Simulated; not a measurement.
# One structure, 4 elements: MgO, MgS, MgSe, MgTe

Plane-wave DFT with scalar-relativistic PAW potentials, cutoff 420 eV, Γ-centred meshes chosen by cell and gap, Gaussian smearing with energies taken to zero width. Every cell was relaxed (cell and atoms) in a run of its own, within the symmetry of its start. Functional: PBE.

All members share space group Fm-3m and the same sites; only the element on one set of sites changes (O, S, Se, Te). Members needn't be the stable form of their composition. Energies over the elements, where given, are against the elements' standard states in the same functional (H₂, N₂, O₂ and halogens uncorrected, Hg as a solid). The first member:

Space group Fm-3m (No. 225). a = 4.254 Å, b = 4.254 Å, c = 4.254 Å, α = 90.00°, β = 90.00°, γ = 90.00°
| atom | site | symmetry | x | y | z |
| --- | --- | --- | --- | --- | --- |
| Mg | 4a | m-3m | 0.0000 | 0.0000 | 0.0000 |
| O | 4b | m-3m | 0.5000 | 0.0000 | 0.0000 |

```csv
compound,V (Å³/atom),a (Å),gap on mesh (eV),energy over elements (eV/atom)
MgO,9.62,4.254,4.46,-2.685
MgS,17.88,5.230,2.76,-1.444
MgTe,26.67,5.975,0.45,-0.818
```

Question: Predict the member with Se.

Answer: V (Å³/atom) 20.90, a (Å) 5.509, gap on mesh (eV) 1.77, energy over elements (eV/atom) -1.241. Interpolating linearly in period between S and Te would give 22.27 Å³/atom (6.6 % too large) and a gap of 1.60 eV, with -1.131 eV/atom over the elements. Over the whole series the volume grows at each step down the group; the gap narrows; binding against the elements weakens. The p levels of the anion rise down the group and lift the valence band, the usual cause of such narrowing. Less electronegative, larger anions gain less from charge transfer and lattice energy, in line with the weaker binding.

Spin-orbit coupling is left out, which matters for the bands of heavy elements.

Time and hardware: 9 timed runs behind this (inputs of 2 to 32 atoms) took 1.4 to 39 s of wall time each (median 9.8 s), on 1 to 10 threads of various AMD EPYC, Arm Neoverse and Intel Xeon processors (where recorded). Some hosts were shared, so the times are rough. The program was a development build.
